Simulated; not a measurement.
A 9-atom cell of K₂TeCl₆ started from a crystallographic database, relaxed with r2SCAN+rVV10. Space group Fm-3m (No. 225), cubic; a = 10.034 Å in the conventional setting, 28.06 Å³ an atom. Around K lie 12 Cl at 3.55 Å; around Te lie 6 Cl at 2.54 Å; around Cl lie 1 Te at 2.54 Å and 4 K at 3.55 Å.

3 runs of a plane-wave code on this cell differ in the functional (and in the settings that go with it). Levels are in eV from each run's valence top; v1 is the last filled band, c1 the first empty one.

Run A, mean stress +0.8 GPa (compression positive):
```
point     v4     v3     v2     v1    c1    c2
    Γ  -1.38  -1.38  -1.38  -1.37  3.60  3.60
    X  -2.08  -2.08  -1.40   0.00  4.01  4.01
    U  -2.00  -1.98  -1.54  -0.03  3.81  4.23
    L  -1.76  -1.72  -1.72  -0.31  3.11  4.39
```

Run B, mean stress +1.8 GPa (compression positive):
```
point     v4     v3     v2     v1    c1    c2
    Γ  -1.29  -0.92  -0.92  -0.92  2.85  2.85
    X  -1.59  -1.59  -0.94   0.00  3.24  3.24
    U  -1.51  -1.50  -1.08  -0.02  3.05  3.44
    L  -1.28  -1.28  -1.27  -0.29  2.40  3.58
```

Run C, mean stress +0.7 GPa (compression positive):
```
point     v4     v3     v2     v1    c1    c2
    Γ  -1.42  -1.42  -1.42  -1.41  4.30  4.30
    X  -2.12  -2.12  -1.43   0.00  4.72  4.72
    U  -2.05  -2.02  -1.58  -0.03  4.51  4.94
    L  -1.80  -1.76  -1.76  -0.32  3.80  5.11
```

Q: Match the runs to PBE, HSE06, PBE0.

A: A is HSE06, B is PBE, C is PBE0. In order of the gap: PBE 2.40, HSE06 3.11, PBE0 3.80 eV.

(Simulation; spin polarisation is off.)

Spin-orbit coupling is left out, which matters wherever the heavy atoms make up the band edges.

The stress of a hybrid is loosely converged in these runs.

Run times: 5 timed runs behind this (inputs of 9 atoms) took 6.6 to 71 s of wall time each (median 46 s), on 2 threads of AMD EPYC 7R13 (Zen 3), plus one NVIDIA H100 GPU for 2 of the runs. Of these: PBE band structure, 6.9 s on 2 threads; r2SCAN+rVV10 relaxation, 46 s on 2 threads; HSE06 single point, 61 s on one NVIDIA H100 GPU, with 2 threads; PBE0 single point, 71 s on one NVIDIA H100 GPU, with 2 threads. This isn't a like-for-like benchmark. The hosts were shared with other jobs. The program was a development build.
